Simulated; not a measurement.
Set up this calculation, as the native input.

| Property | Result |
| --- | --- |
| Task | single point |
| Functional | PBE |
| Potentials or basis | all-electron LAPW, scalar-relativistic |
| Cutoff | 334 eV (chosen from the basis error) |
| Basis error allowed | 0.001 eV/atom |
| k mesh | 10 × 10 × 9 |
| Occupations | fermi-dirac, width 0.05 eV |
| Spin | no spin polarisation |

The system is B2W.

```
CELL_PARAMETERS angstrom
3.02000 0.00000 0.00000
-1.51000 2.61540 0.00000
0.00000 0.00000 3.05000
ATOMIC_POSITIONS crystal
W 0.00077 0.00275 0.99415
B 0.65802 0.32904 0.50565
B 0.33901 0.68483 0.49488
```

The cell isn't the ideal one: atoms moved at random, drawn with an rms of 0.05 Å.

One way to write it, as run:

input.yaml

```yaml
crystal:
  lattice:
    - [3.02, 0.0, 0.0]
    - [-1.51, 2.6153967194, 0.0]
    - [0.0, 0.0, 3.05]
  atoms:
    - { symbol: W, position: [0.000767, 0.002751, -0.005845] }
    - { symbol: B, position: [0.658018, 0.329038, 0.505652] }
    - { symbol: B, position: [0.339009, 0.684828, 0.494881] }
kpoints:
  mp_grid: { grid: [10, 10, 9] }
scf:
  occupations: { method: fermi_dirac, width: 0.05 }
hamiltonian:
  xc: pbe
  pseudopotentials: { kind: all_electron, lapw: { basis_error: 0.001 } }
output:
  forces: true
  stress: true
  eigenvalues: true
  populations: true
```

Potentials or basis: all-electron LAPW, scalar-relativistic.

Launch:

```sh
$ dft run input.yaml --threads 2 --pin off --max-ram 6144MiB --backend cpu --events-out ev --progress --plain --runs-dir out
```

Results of the run:

```yaml
Pressure: 38.1 GPa
Largest_force: 1.050 eV/Å
Band_gap_on_the_k_mesh: none (metal or under the smearing width)
Loewdin_charges: W +0.76; B -0.35 e
```

It took 2.9 min on 2 threads of Intel(R) Xeon(R) Processor @ 2.50GHz (Skylake/Cascade Lake), on a shared host, peak memory 1.2 GiB.
